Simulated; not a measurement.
# Li3Sb: how the energy converges with the cutoff

Li3Sb, P1, a = 4.590 Å, b = 4.605 Å, c = 4.640 Å, α, β, γ = 61.0°, 58.9°, 59.4°. The program: PBEsol, PAW, cutoff varied, Γ-centred 6×6×6 mesh on 4 atoms, Gaussian smearing 0.02 eV; no spin polarisation. Single points at one geometry with displaced atoms, the cutoff alone changed; ΔE is the energy at zero smearing over the run at 600 eV. The runs up to 350 eV lie under the cutoff recommended for these PAW datasets.

```
cutoff (eV)  ΔE (meV/atom)
        200              ?
        250         309.42
        300          26.23
        350           1.68
        420           0.53
```

Problem. Assume ΔE falls exponentially with the cutoff, fit y = ln ΔE against x, the cutoff in eV, to the other rows, and predict the missing value.

Solution. y = 5.735, 3.267, 0.519, -0.635. Means x = 330.0, y = 2.2215; Σ(Δx)² = 15800, ΣΔxΔy = -603.6; the slope is their ratio. y = 14.83 − 0.03820 x, a factor of ten per 60 eV. At 200 eV this gives ΔE = 1326.10 meV/atom. The run gave 2725.74, a ratio of 0.49. Between neighbouring rows the decay runs from a factor of ten per 42 eV to one per 140 eV, so one exponential is only a rough guide. The fast fall gives way to a slow tail, so a fit to low cutoffs promises convergence too early.

Cost: 6 of the runs behind this (PBEsol single point; inputs of 4 atoms) needed 1.3 to 4.4 s of wall time each (median 2.1 s), on 2 threads (processor not recorded). The program was a development build.
